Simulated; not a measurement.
## Several inputs for Bi2Pd3S2

Cell: a computed structure from the Materials Project (it need not be an observed phase).

```cif
data_Bi2Pd3S2
_symmetry_space_group_name_H-M 'I2_13'
_symmetry_Int_Tables_number 199
_cell_length_a 8.3885
_cell_length_b 8.3885
_cell_length_c 8.3885
_cell_angle_alpha 90.000
_cell_angle_beta 90.000
_cell_angle_gamma 90.000
loop_
_atom_site_label
_atom_site_type_symbol
_atom_site_symmetry_multiplicity
_atom_site_Wyckoff_symbol
_atom_site_fract_x
_atom_site_fract_y
_atom_site_fract_z
Bi Bi 8 a 0.9956 0.4956 0.0044
Pd Pd 12 b 0.0000 0.2500 0.2809
S S 8 a 0.2228 0.7228 0.7772
```

One atom of each set is listed; the run and its k-mesh use a cell of 14 atoms with edges of 7.26, 7.26, 7.26 Å.

Reference run. The numbers come from a DFT calculation (PBE, plane waves and PAW, scalar-relativistic, 420 eV cutoff, Γ-centred 6×6×6 k-points, Fermi–Dirac smearing 0.05 eV).

It gives V_zz (10²¹ V/m²) Bi 33.1 (η 0.00), Pd -6.60 (η 0.12), S -0.35 (η 0.00). Each of these runs changes the input as listed (caps on SCF iterations aside):

A. scf.occupations: {method: fermi_dirac, width: 0.05} → {method: gaussian, width: 1.0}
B. scf.initial_density.chi_scale: not typed → 0.0; scf.lower_state_search: not typed → standard; basis.ecutrho_ratio: not typed → 6

**Question.** Which of these changes matter for the gradients?

**Answer.** 

```json
{"run": "A", "Bi V_zz (η)": "28.8 (0.00)", "Pd V_zz (η)": "-6.33 (0.12)", "S V_zz (η)": "-0.46 (0.00)", "largest change of a gradient tensor, all atoms": "4.35", "note": "converged"}
{"run": "B", "Bi V_zz (η)": "33.1 (0.00)", "Pd V_zz (η)": "-6.61 (0.12)", "S V_zz (η)": "-0.35 (0.00)", "largest change of a gradient tensor, all atoms": "0.00", "note": "converged"}
```

Run A moves them most, on Bi (V_zz from 33.1 to 28.8); against its own size the tensor moves most on S among sites above 0.3 (by 0.12, V_zz from -0.35 to -0.46). Run A holds a smearing of electronvolts, so its numbers aren't properties of the crystal.

On the reference run: The run finds no gap above 0.1 eV (a metal, or nearly one), so the gradients can move by 10 % or more with the k-mesh. Spin–orbit coupling is left out, which by the program's warning shifts gradients at and beside heavy atoms such as Bi by some per cent, and by up to a factor of two. With these PAW files V_zz is typically within 2 to 3 % of all-electron values, but misses above 10 % occur on Pd.

Run times: 3 timed runs behind this (inputs of 14 atoms) needed 2.6 to 3.3 min of wall time each, on one thread of Arm Neoverse N1. Launch command: `dft run input.yaml --threads 1 --pin off --max-ram 2560MiB --backend cpu --events-out ev --progress --plain --runs-dir out`. The hosts were shared, so the times are rough. The program was a development build.
